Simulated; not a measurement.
# CdTe (F-43m): notebook

The runs below take CdTe through single point, equation of state, with PBE.

Everything below comes from runs of the program. Logs are shortened: lines on timing, memory, paths and dates and some standing lists are left out, and cuts for length are marked.

## Step 1: The crystal as given

It takes space group F-43m (No. 216, cubic). Conventional cell: a = 6.410 Å, b = 6.410 Å, c = 6.410 Å, α = 90.00°, β = 90.00°, γ = 90.00°. Te (site symmetry -43m) has 4 Cd at 2.78 Å as nearest neighbours. Cd (site symmetry -43m) is surrounded by 4 Te at 2.78 Å.

## Step 2: Single point, PBE, 30.95 Å³/atom (volume scaled by 0.94)

Contents of input.yaml:

```yaml
crystal:
  lattice:
    - [0.0, 3.1395734784, 3.1395734784]
    - [3.1395734784, 0.0, 3.1395734784]
    - [3.1395734784, 3.1395734784, 0.0]
  atoms:
    - { symbol: Te, position: [0.75, 0.75, 0.75] }
    - { symbol: Cd, position: [0.0, 0.0, 0.0] }
hamiltonian:
  xc: pbe
  pseudopotentials: { kind: paw }
kpoints:
  mp_grid: { grid: [7, 7, 7] }
scf:
  occupations: { method: fermi_dirac, width: 0.05 }
output:
  forces: true
  stress: true
  eigenvalues: true
  write_density: true
  write_potential: true
  elf: true
  volumetric_format: npy
```

Potentials or basis: built-in PAW.

Started as:

```
dft run input.yaml --threads 2 --pin off --max-ram 5120MiB --backend cpu --events-out ev --progress --plain --runs-dir out
```

Log:

```text
Warning: RAYON_NUM_THREADS=2 ignored (pool sized by the plan → 2); use --threads N
Engine: dft, aarch64-unknown-linux-gnu
Pseudopotentials: kind: paw
Pseudopotential: Te, paw, valence charge 16, recommended cutoff 420 eV (normal), Te.paw
Pseudopotential: Cd, paw, valence charge 20, recommended cutoff 420 eV (normal), Cd.paw
Functional definition: PBE
  parameter kappa = 0.804
  parameter beta = 0.06672455060314922
  exchange = pbe_x(kappa = kappa, mu = beta*pi^2/3)
  correlation = pbe_c(beta = beta)
Crystal: 2 atoms, lattice volume = 61.893 Å³
Basis set: ecut = 420 eV, 1243 PW (Γ), exchange–correlation on 60×60×60 points (8 copies of the dense FFT grid, shifted against one another)
Bands: 22, of which v1, the nominal top of the filled ones, is band 18 counted from 1 (17 counted from 0)
Symmetry: 24 space group operations
Space group: F-43m (ITA 216), of the structure as read, at distance tolerance 4.0e-5 Å
k-points: 20 of 343 (time reversal used)
Non-local potential: Te, projectors of the file, l = 0: 2, l = 1: 2, l = 2: 2, l = 3: 2
Non-local potential: Cd, projectors of the file, l = 0: 3, l = 1: 2, l = 2: 2, l = 3: 1
PAW form: soft (Blöchl's): semilocal exchange-correlation on the pseudo side does not see the compensation charge
PAW one-centre angular grid: Te, 590 points (default); XC on 64 Gauss nodes
PAW one-centre angular grid: Cd, 590 points (default); XC on 64 Gauss nodes
Initial density: superposition of atomic densities (neutral atoms: chi_scale 0, normalization atom), corrected by the library's trained network
Initial wavefunctions: pseudopotential atomic-orbital guess
Functional: x = pbe(κ = 0.804, μ = 0.2195149727645171), c = pbe(β = 0.06672455060314922)
SCF iter   1: F=—  HF=-15235.108154 eV  |F-HF|=—  |Δ(HF+E_count)|=         —  Δρ=1.27e-3  dr2=2.16e-3  ethr=1.77e-3  ⟨swp⟩=6.0  Hψ=2090  notcnv=0
preconditioner: auto → none  [insulator: Δε(μ)=1.051 eV  Ē_g=11.830 eV  σ=0.050 eV  W_gap=1.00  n_scr=14 (ndim 8)  ℏωp=20.0 eV  f_vac=0.160  D(μ)=0.00/eV (n_scr^D=0)  ε∞_Penn≈3.9]
SCF iter   2: F=—  HF=-15235.107697 eV  |F-HF|=—  |Δ(HF+E_count)|=   4.57e-4  Δρ=5.22e-4  dr2=1.68e-4  ethr=6.00e-6  ⟨swp⟩=2.2  Hψ=795  notcnv=0
SCF iter   3: F=—  HF=-15235.107719 eV  |F-HF|=—  |Δ(HF+E_count)|=   2.28e-5  Δρ=1.93e-4  dr2=2.31e-5  ethr=4.66e-7  ⟨swp⟩=2.2  Hψ=784  notcnv=0
SCF iter   4: F=—  HF=-15235.107738 eV  |F-HF|=—  |Δ(HF+E_count)|=   1.86e-5  Δρ=6.38e-5  dr2=2.14e-6  ethr=6.40e-8  ⟨swp⟩=2.0  Hψ=615  notcnv=0
iter 5 did not close the SCF: its close was put off for the readings that it lacked (scf_convergence_deferred on its scf_iter line)
SCF iter   5: F=-15235.107744 eV  HF=-15235.107744 eV  |F-HF|=2.30e-7  |Δ(HF+E_count)|=   6.28e-6  Δρ=1.32e-5  dr2=7.17e-8  ethr=5.95e-9  ⟨swp⟩=2.0  Hψ=620  notcnv=0
SCF iter   6: F=-15235.107744 eV  HF=-15235.107744 eV  |F-HF|=1.23e-9  |Δ(HF+E_count)|=   2.79e-7  Δρ=1.68e-6  dr2=9.95e-10  ethr=1.99e-10  ⟨swp⟩=7.4  Hψ=2824  notcnv=0
SCF 1 converged in 6 iterations: F = -15235.107744 eV  dr2 = 9.95e-10
SCF converged after 6 iterations
Free energy (F): -15235.107744 eV
Harris-Foulkes:  -15235.107744 eV  (|F-HF|=1.23e-9)
Internal energy: -15235.107744 eV  (E = F + TS)
E sigma→0 (E₀):  -15235.107744 eV
Entropy (-TS):   -0.000000 eV (-0.000 meV/atom)
Fermi energy:    9.447983 eV
--- Per-component energies (eV) ---
  E_band       = -749.071003
  E_kinetic    = 687.941536
  E_local      = -5209.555694  (includes V_loc(G=0)·N_el)
  E_nonlocal   = -276.835224
  E_hartree    = 2648.440216
  E_xc         = -302.398716
  E_vxc        = -327.667869  (∫ρ·V_xc dr)
  E_paw        = -8745.540271  (= ΣΔE_a)
  E_vpaw       = -919.835530  (= ΣTr[D̂ρ^β])
  E_aug_tail   = -0.000156  (compensation charges beyond the density's cutoff)
  E_ewald      = -4037.159435
  E_smearing   = -0.000000  (= −TS)
  E_closure    = 0.000000  (closes the sum)
  Σ components = -15235.107744   (vs F -15235.107744, Δ=0.00e0)
--- Forces (eV/Å), atoms counted from 1 ---
  atom   1  Te     0.00000000    -0.00000000     0.00000000
  atom   2  Cd    -0.00000000     0.00000000    -0.00000000
  max |Σ_I F_I| component: 1.23e-16 eV/Å
--- Stress (GPa, compression-positive) ---
        8.085458      -0.000000      -0.000000
       -0.000000       8.085458       0.000000
        0.000000       0.000000       8.085458
  P = ⅓ Tr σ = 8.0855 GPa (80.855 kbar)
--- Band table (eV; the first three rows and the last of 20) ---
  k-point 0: bands = ["-93.5007", "-54.5649", "-54.5649", "-54.5649", "-27.3707", "-27.3707", "-27.3707", "-27.3586", "-27.3586", "-2.8804", "0.2319", "0.2319", "0.2319", "0.5705", "0.5705", "8.8865", "8.8865", "8.8865", "9.9504", "13.4262", "13.4262", "13.4262"]
  k-point 1: bands = ["-93.5007", "-54.5649", "-54.5649", "-54.5649", "-27.3707", "-27.3706", "-27.3706", "-27.3585", "-27.3585", "-2.7877", "0.2505", "0.2505", "0.2975", "0.5688", "0.5688", "7.3495", "8.6738", "8.6738", "10.8834", "13.5347", "13.7287", "13.7287"]
  k-point 2: bands = ["-93.5007", "-54.5650", "-54.5649", "-54.5649", "-27.3708", "-27.3704", "-27.3704", "-27.3584", "-27.3584", "-2.5779", "0.2877", "0.2877", "0.5371", "0.5708", "0.5708", "5.4544", "8.2718", "8.2718", "10.9925", "14.0849", "14.0849", "14.8488"]
  k-point 19: bands = ["-93.5007", "-54.5650", "-54.5650", "-54.5649", "-27.3709", "-27.3705", "-27.3699", "-27.3585", "-27.3581", "-2.2526", "0.3788", "0.4001", "0.5282", "0.5717", "1.2630", "4.2367", "5.9308", "6.7266", "12.6394", "13.8433", "14.9215", "15.6579"]
```

v_z.tsv:

```text
# z_ang	v_es[eV]	v_tot[eV]
# format = dft-planar-average/11
# xc	pbe
# density_cutoff_ev	1680
# datasets	Te=:simpson_from_first_knot:soft	Cd=:simpson_from_first_knot:soft
# lattice	0.000000000	3.139573478	3.139573478
# lattice	3.139573478	0.000000000	3.139573478
# lattice	3.139573478	3.139573478	0.000000000
# sites	2
# site	52	4.709360218	4.709360218	4.709360218
# site	48	0.000000000	0.000000000	0.000000000
0.000000	3.464739e0	-7.830755e0
0.148001	4.483606e0	-6.376046e0
0.296002	5.471927e0	-4.825309e0
0.444003	6.374749e0	-3.259953e0
0.592004	7.274013e0	-1.637539e0
0.740005	8.197624e0	3.865748e-2
[... 22 lines left out ...]
4.144026	2.497882e0	-9.253200e0
4.292026	2.709114e0	-8.875357e0
```

It took 2.1 s on 2 threads of Arm Neoverse V1, shared host; peak memory 0.34 GiB.

What came out:

| Quantity | Value |
| --- | --- |
| Free energy | -15235.1077 eV |
| Pressure | 8.1 GPa |
| Band gap on the k mesh | 1.06 eV, direct |

Caveat: odd divisions of the mesh miss points on the zone boundary, where band edges often lie, so the gap on the mesh can be too wide; spin-orbit coupling is left out, which moves the levels of the heavy elements.

## Step 3: Single point, PBE, 31.60 Å³/atom (volume scaled by 0.96)

Edit input.yaml of step 2 so:

```diff
@@ -2,5 +2,5 @@
   lattice:
-    - [0.0, 3.1395734784, 3.1395734784]
-    - [3.1395734784, 0.0, 3.1395734784]
-    - [3.1395734784, 3.1395734784, 0.0]
+    - [0.0, 3.1616838793, 3.1616838793]
+    - [3.1616838793, 0.0, 3.1616838793]
+    - [3.1616838793, 3.1616838793, 0.0]
   atoms:
```

Potentials or basis: built-in PAW.

Started as:

```
dft run input.yaml --threads 2 --pin off --max-ram 5120MiB --backend cpu --events-out ev --progress --plain --runs-dir out
```

Run time: 2.1 s. Hardware: 2 threads of Arm Neoverse V1, shared host; peak memory 0.34 GiB.

Results (log left out):

| Quantity | Value |
| --- | --- |
| Free energy | -15235.1683 eV |
| Pressure | 6.7 GPa |
| Band gap on the k mesh | 1.00 eV, direct |

Caveat: odd divisions of the mesh miss points on the zone boundary, where band edges often lie, so the gap on the mesh can be too wide; spin-orbit coupling is left out, which moves the levels of the heavy elements.

## Step 4: Single point, PBE, 32.26 Å³/atom (volume scaled by 0.98)

Contents of input.yaml:

```yaml
crystal:
  lattice:
    - [0.0, 3.1834892848, 3.1834892848]
    - [3.1834892848, 0.0, 3.1834892848]
    - [3.1834892848, 3.1834892848, 0.0]
  atoms:
    - { symbol: Te, position: [0.75, 0.75, 0.75] }
    - { symbol: Cd, position: [0.0, 0.0, 0.0] }
hamiltonian:
  xc: pbe
  pseudopotentials: { kind: paw }
kpoints:
  mp_grid: { grid: [7, 7, 7] }
scf:
  occupations: { method: fermi_dirac, width: 0.05 }
output:
  forces: true
  stress: true
  eigenvalues: true
```

Started as:

```
dft run input.yaml --threads 2 --pin off --max-ram 5120MiB --backend cpu --events-out ev --progress --plain --runs-dir out
```

Wall time 1.6 s (2 threads of Arm Neoverse V1, shared host); peak memory 0.33 GiB.

Results (log left out):

- Free energy: -15235.2177 eV
- Pressure: 5.4 GPa
- Band gap on the k mesh: 0.93 eV, direct

Caveat: odd divisions of the mesh miss points on the zone boundary, where band edges often lie, so the gap on the mesh can be too wide; spin-orbit coupling is left out, which moves the levels of the heavy elements.

## Step 5: Single point, PBE, 32.92 Å³/atom

Edit input.yaml of step 4 so:

```diff
@@ -2,5 +2,5 @@
   lattice:
-    - [0.0, 3.1834892848, 3.1834892848]
-    - [3.1834892848, 0.0, 3.1834892848]
-    - [3.1834892848, 3.1834892848, 0.0]
+    - [0.0, 3.205, 3.205]
+    - [3.205, 0.0, 3.205]
+    - [3.205, 3.205, 0.0]
   atoms:
@@ -19 +19,5 @@
   eigenvalues: true
+  write_density: true
+  write_potential: true
+  elf: true
+  volumetric_format: npy
```

Started as:

```
dft run input.yaml --threads 2 --pin off --max-ram 5120MiB --backend cpu --events-out ev --progress --plain --runs-dir out
```

Run time: 2.2 s. Hardware: 2 threads of Arm Neoverse V1, shared host; peak memory 0.34 GiB.

Results (log left out):

```
Free energy            : -15235.2572 eV
Pressure               : 4.2 GPa
Band gap on the k mesh : 0.87 eV, direct
```

Caveat: odd divisions of the mesh miss points on the zone boundary, where band edges often lie, so the gap on the mesh can be too wide; spin-orbit coupling is left out, which moves the levels of the heavy elements.

## Step 6: Single point, PBE, 33.58 Å³/atom (volume scaled by 1.02)

Edit input.yaml of step 5 so:

```diff
@@ -2,5 +2,5 @@
   lattice:
-    - [0.0, 3.205, 3.205]
-    - [3.205, 0.0, 3.205]
-    - [3.205, 3.205, 0.0]
+    - [0.0, 3.2262257841, 3.2262257841]
+    - [3.2262257841, 0.0, 3.2262257841]
+    - [3.2262257841, 3.2262257841, 0.0]
   atoms:
```

Potentials or basis: built-in PAW.

Started as:

```
dft run input.yaml --threads 2 --pin off --max-ram 5120MiB --backend cpu --events-out ev --progress --plain --runs-dir out
```

Run time: 2.2 s. Hardware: 2 threads of Arm Neoverse V1, shared host; peak memory 0.34 GiB.

It converged, with:

* Free energy: -15235.2878 eV
* Pressure: 3.2 GPa
* Band gap on the k mesh: 0.81 eV, direct

Caveat: odd divisions of the mesh miss points on the zone boundary, where band edges often lie, so the gap on the mesh can be too wide; spin-orbit coupling is left out, which moves the levels of the heavy elements.

## Step 7: Single point, PBE, 34.24 Å³/atom (volume scaled by 1.04)

Contents of input.yaml:

```yaml
crystal:
  lattice:
    - [0.0, 3.2471758892, 3.2471758892]
    - [3.2471758892, 0.0, 3.2471758892]
    - [3.2471758892, 3.2471758892, 0.0]
  atoms:
    - { symbol: Te, position: [0.75, 0.75, 0.75] }
    - { symbol: Cd, position: [0.0, 0.0, 0.0] }
hamiltonian:
  xc: pbe
  pseudopotentials: { kind: paw }
kpoints:
  mp_grid: { grid: [7, 7, 7] }
scf:
  occupations: { method: fermi_dirac, width: 0.05 }
output:
  forces: true
  stress: true
  eigenvalues: true
```

Started as:

```
dft run input.yaml --threads 2 --pin off --max-ram 5120MiB --backend cpu --events-out ev --progress --plain --runs-dir out
```

Run time: 1.7 s. Hardware: 2 threads of Arm Neoverse V1, shared host; peak memory 0.34 GiB.

It converged, with:

```yaml
Free_energy: -15235.3103 eV
Pressure: 2.3 GPa
Band_gap_on_the_k_mesh: 0.75 eV, direct
```

Caveat: odd divisions of the mesh miss points on the zone boundary, where band edges often lie, so the gap on the mesh can be too wide; spin-orbit coupling is left out, which moves the levels of the heavy elements.

## Step 8: Single point, PBE, 34.90 Å³/atom (volume scaled by 1.06)

Edit input.yaml of step 7 so:

```diff
@@ -2,5 +2,5 @@
   lattice:
-    - [0.0, 3.2471758892, 3.2471758892]
-    - [3.2471758892, 0.0, 3.2471758892]
-    - [3.2471758892, 3.2471758892, 0.0]
+    - [0.0, 3.2678590959, 3.2678590959]
+    - [3.2678590959, 0.0, 3.2678590959]
+    - [3.2678590959, 3.2678590959, 0.0]
   atoms:
@@ -19 +19,5 @@
   eigenvalues: true
+  write_density: true
+  write_potential: true
+  elf: true
+  volumetric_format: npy
```

Started as:

```
dft run input.yaml --threads 2 --pin off --max-ram 5120MiB --backend cpu --events-out ev --progress --plain --runs-dir out
```

It took 2.4 s on 2 threads of Arm Neoverse V1, shared host; peak memory 0.35 GiB.

The run converged. Its results:

| Property | Result |
| --- | --- |
| Free energy | -15235.3257 eV |
| Pressure | 1.5 GPa |
| Band gap on the k mesh | 0.70 eV, direct |

Caveat: odd divisions of the mesh miss points on the zone boundary, where band edges often lie, so the gap on the mesh can be too wide; spin-orbit coupling is left out, which moves the levels of the heavy elements.

## Step 9: Equation of state, PBE

Potentials or basis: built-in PAW.

This step only gathers the single runs of the series.

What came out:

```
Equilibrium volume : 36.25 Å³/atom (rough: see the caveat)
Bulk modulus       : 35 GPa (rough)
```

Energy against volume, from the lowest point:
```tsv
volume (Å³/atom)	energy (meV/atom)
30.947	108.96
31.605	78.69
32.263	53.96
32.922	34.21
33.580	18.92
34.239	7.67
34.897	0.00
```

Caveat: the minimum lies near or beyond the end of the volumes run.
